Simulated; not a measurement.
**YCoC: which magnetic state is lowest?**

Theory: DFT PBE, scalar-relativistic, plane waves, PAW.

```
Y Co C
1.0
     3.62714    0.00000    0.00000
     0.00000    3.62714    0.00000
     0.00000    0.00000    6.91468
Y Co C
2 2 2
Direct
  0.00000 0.00000 0.75000
  0.00000 0.00000 0.25000
  0.50000 0.50000 0.00000
  0.50000 0.50000 0.50000
  0.50000 0.00000 0.50000
  0.00000 0.50000 0.00000
```

```
plane-wave cutoff                               : 420 eV
Γ-centred k-mesh                                : 10×10×6
occupation rule                                 : Gaussian smearing, 0.1 eV
list of starting moments (μB, in atom order)    : 0 0 3 3 0 0
check for lower electronic states after the SCF : off
```

All runs keep this geometry, which isn't relaxed for the lowest state (largest force there 0.000 eV/Å, pressure -0.3 GPa) and needn't be a stable compound; relaxing each order can shift differences of a few meV. Signs run over the atoms with starting moments. The large starts are 0 0 4.5 4.5 0 0 μB. The small starts are 0 0 0.5 0.5 0 0 μB. Site moments are spin moments in atom-centred spheres that scale with the neighbour distance. The states are those that the runs reached from these starts; a lower one can exist.

```tsv
start	ends	energy above lowest (meV/atom)	site moments (μB)	gap on mesh (eV)	P (GPa)
no spin	non-magnetic	2.66	none over 0.05	metal	-0.7
ferromagnetic	ferromagnetic	0.00	Co +0.46 (×2)	metal	-0.3
large parallel starting moments	ferromagnetic	0.00	Co +0.46 (×2)	metal	-0.3
antiferromagnetic in the cell, signs +-	non-magnetic	2.66	none over 0.05	metal	-0.7
small parallel starting moments	ferromagnetic	0.00	Co +0.46 (×2)	metal	-0.3
```

Cost: 5 runs of about 5.6 core-minutes in all, on Arm Neoverse V2 (shared hosts).